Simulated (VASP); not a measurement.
Something may be wrong with this VASP 6.6.1 calculation of Al2O3.

File INCAR:

```
SYSTEM = Al2O3
ALGO     = Normal         ! electronic algorithm
EDIFF    = 1E-6           ! SCF threshold, eV
EDIFFG   = -0.01          ! ionic threshold
ENCUT    = 600            ! plane-wave cutoff, eV
GGA      = PE             ! functional
IBRION   = 2              ! ionic algorithm
ISIF     = 3              ! what is computed and relaxed
ISMEAR   = -1             ! smearing method
ISPIN    = 2              ! spin polarisation
LASPH    = .True.         ! aspherical terms in the spheres
LCHARG   = .False.        ! write CHGCAR
LREAL    = .False.        ! projectors in reciprocal space
LWAVE    = .False.        ! write WAVECAR
NELM     = 55             ! most SCF steps
NSW      = 30             ! ionic steps
NUPDOWN  = 60             ! fixed moment
PREC     = Accurate       ! precision mode
PSTRESS  = 0            
SIGMA    = 0.05           ! smearing width, eV
```

KPOINTS

```
k-points
0
Gamma
  5 5 5
  0 0 0
```

File POSCAR:

```
Al2O3
1.0
    2.3988000139      1.3849478338      4.4627087000
   -2.3988000139      1.3849478338      4.4627087000
    0.0000000000     -2.7698956675      4.4627087000
Al O
4 6
Direct
    0.6931981500      0.6931981500      0.6931981500
    0.3068018500      0.3068018500      0.3068018500
    0.5000000000      0.5000000000      0.5000000000
    0.0000000000      0.0000000000      0.0000000000
    0.1079725200      0.3960377100      0.7203614700
    0.2796385300      0.8920274800      0.6039622900
    0.6039622900      0.2796385300      0.8920274800
    0.3960377100      0.7203614700      0.1079725200
    0.7203614700      0.1079725200      0.3960377100
    0.8920274800      0.6039622900      0.2796385300
```

Potentials or basis: VASP PAW PBE potentials, release 64 (Al, O).

Command:

```sh
$ cat potpaw_PBE.64/Al/POTCAR potpaw_PBE.64/O/POTCAR > POTCAR
$ mpirun -np 1 vasp_std > vasp.out
```

OUTCAR:

```text
SYSTEM = Al2O3
   EDIFF = 1E-6
   EDIFFG = -0.01
   ENCUT = 600
   GGA = PE
   IBRION = 2
   ISIF = 3
   ISMEAR = -1
   ISPIN = 2
   LASPH = .True.
   LREAL = .False.
   NELM = 55
   NSW = 30
   NUPDOWN = 60
   PREC = Accurate
   PSTRESS = 0

 ion  position               nearest neighbor table
   1  0.693  0.693  0.693-   5 1.83   8 1.83   9 1.83  10 2.00   6 2.00   7 2.00   3 2.59   4 2.79
                             4 2.79   4 2.79   2 2.86   2 2.86   2 2.86   3 3.35   3 3.35   3 3.35
   2  0.307  0.307  0.307-  10 1.83   7 1.83   6 1.83   5 2.00   9 2.00   8 2.00   3 2.59   4 2.79
                             4 2.79   4 2.79   1 2.86   1 2.86   1 2.86   3 3.35   3 3.35   3 3.35
   3  0.500  0.500  0.500-   7 1.92   8 1.92   6 1.92   9 1.92   5 1.92  10 1.92   1 2.59   2 2.59
                             2 3.35   1 3.35   2 3.35   2 3.35   1 3.35   1 3.35
   4  0.000  0.000  0.000-   7 1.91   8 1.91   6 1.91   9 1.91   5 1.91  10 1.91   1 2.79   1 2.79
[... 172 lines left out ...]
   EDIFF  = 0.1E-05   stopping-criterion for ELM
   LREAL  =      F    real-space projection
   EDIFFG = -.1E-01   stopping-criterion for IOM
   NSW    =     30    number of steps for IOM
   IBRION =      2    ionic relax: 0-MD 1-quasi-New 2-CG
   NFREE  =      1    steps in history (QN), initial steepest desc. (CG)
   ISIF   =      3    stress and relaxation
   ISYM   =      2    0-nonsym 1-usesym 2-fastsym
   POTIM  = 0.5000    time-step for ionic-motion
   TEBEG  =    0.0;   TEEND  =   0.0 temperature during run
   PSTRESS=    0.0 pullay stress
   NELECT =      48.0000    total number of electrons
   NUPDOWN=      60.0000    fix difference up-down
   EMIN   =  10.00;   EMAX   =-10.00  energy-range for DOS
   EFERMI =   0.00;   METHOD = LEGACY
   ISMEAR =    -1;   SIGMA  =   0.05  broadening in eV -4-tet -1-fermi 0-gaus
   EFERMI_NEDOS =   21; number of points for ismear=-14 and -15
   IALGO  =     38    algorithm
   IMIX   =      4    mixing-type and parameters
     AMIX     =   0.40;   BMIX     =  1.00
     AMIX_MAG =   1.60;   BMIX_MAG =  1.00
  volume/ion in A,a.u.               =       8.90        60.03
  Fermi-wavevector in a.u.,A,eV,Ry     =   1.332793  2.518614 24.168548  1.776338
  Thomas-Fermi vector in A             =   2.461701
   LORBIT       =      0    0 simple, 1 ext, 2 COOP (PROOUT), +10 PAW based schemes
   GGA     = PE    functional components
   LHFCALC =     F    Hartree Fock is set to
   AEXX    =    0.0000 exact exchange contribution
   IVDW    =     0    specifies the selected vdW correction
   LEPSILON=     F    determine dielectric tensor
   LRPA    =     F    only Hartree local field effects (RPA)
 conjugate gradient relaxation of ions
 spin polarized calculation
  energy-cutoff  :      600.00
  volume of cell :       88.96
 maximum number of plane-waves:      3000
 NGX is ok and might be reduce to    42
   NGX = 21   NGY = 21   NGZ = 21
```

On the terminal:

```text
POSCAR found type information on POSCAR AlO
 POSCAR found :  2 types and      10 ions
[... 25 lines left out ...]
 WAVECAR not read
 entering main loop
```

Question: How did it end, and where is the flaw?

Answer: The run was cut off at its time limit. The input holds a flaw that was put in on purpose: moment fixed beyond the electrons at hand (ISPIN = 2; NUPDOWN = 60).

The PBE cell relaxation behind this (10 atoms in its input) was stopped at its time limit after 6 min of wall time on one MPI rank of Intel Xeon 6975P-C (Granite Rapids). The host was shared, so the time is rough.
